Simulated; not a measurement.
Si: Te on a Si site

All numbers below come from DFT PBEsol, scalar-relativistic, plane waves, PAW. Settings: 420 eV cutoff, 3×3×3 k-mesh, Gaussian smearing of 0.02 eV, collinear spin in charge +1 alone.

Host crystal, relaxed:

```
Si
1.0
     0.00000    2.71692    2.71692
     2.71692    0.00000    2.71692
     2.71692    2.71692    0.00000
Si
2
Direct
  0.75000 0.75000 0.75000
  0.50000 0.50000 0.50000
```

Supercell of 32 atoms, rows in host cell vectors: 1 1 1; 1 -3 1; 1 1 -3. Atoms relax at the host's cell from a start displaced at random by 0.06 Å near the defect, so other minima may exist. The cell is small, so energies carry finite-size errors of tenths of an eV. The host's Kohn–Sham gap is 0.46 eV. Atoms are taken from and returned to the elements' standard states. Charged cells are corrected for image charges with the computed static dielectric tensor (mean 13.3) and aligned with the host's potential at far atoms (alignment terms reach 0.72 eV; the program doubts the alignment in some charges, where it is up to 0.72 eV). No band-filling term is added, and the Fermi level counts from the host's valence band top.

Spin-orbit coupling is left out, which matters for the bands and energies of heavy elements.

Defect: Te on a Si site at (0.750, 0.750, 0.750) of the host cell.

Question: What is the formation energy of the neutral defect?

Answer: 1.68 eV.

Question: Does the neutral defect carry a moment, and how do its surroundings relax?

Answer: The neutral run had no spin polarisation, so a moment wasn't tested. The nearest neighbours before are 4 Si at 2.35 Å; after relaxation the atoms near the site are 1 Si at 2.64 Å, 3 Si at 2.65 Å; the largest move is 0.30 Å.

Question: Charges +2, +1, 0 were computed. Which is stable where in the gap?

Answer: Among the charges computed the stable one is +1 at the valence band top, changing to 0 at 0.37 eV. In charge +1, 0 the cell has partly filled bands: a level of the defect may be part filled, the carrier may sit in the host's bands, or levels may cross between the k points, so transitions that involve it are doubtful. Without the alignment that the program doubts, the level (+2/+1) would lie at 0.29 eV, inside the gap, so these runs don't decide whether the defect changes charge there. Without the alignment that the program doubts, the level (+1/0) would lie at 0.79 eV, outside the gap, so these runs don't decide whether the defect changes charge there. Levels between neighbouring charges: (+2/+1) -0.01 eV, (+1/0) 0.37 eV.

Cost: 4 runs of about 53 core-minutes in all, on Intel Xeon Processor @ 2.10GHz (Emerald Rapids) (shared hosts).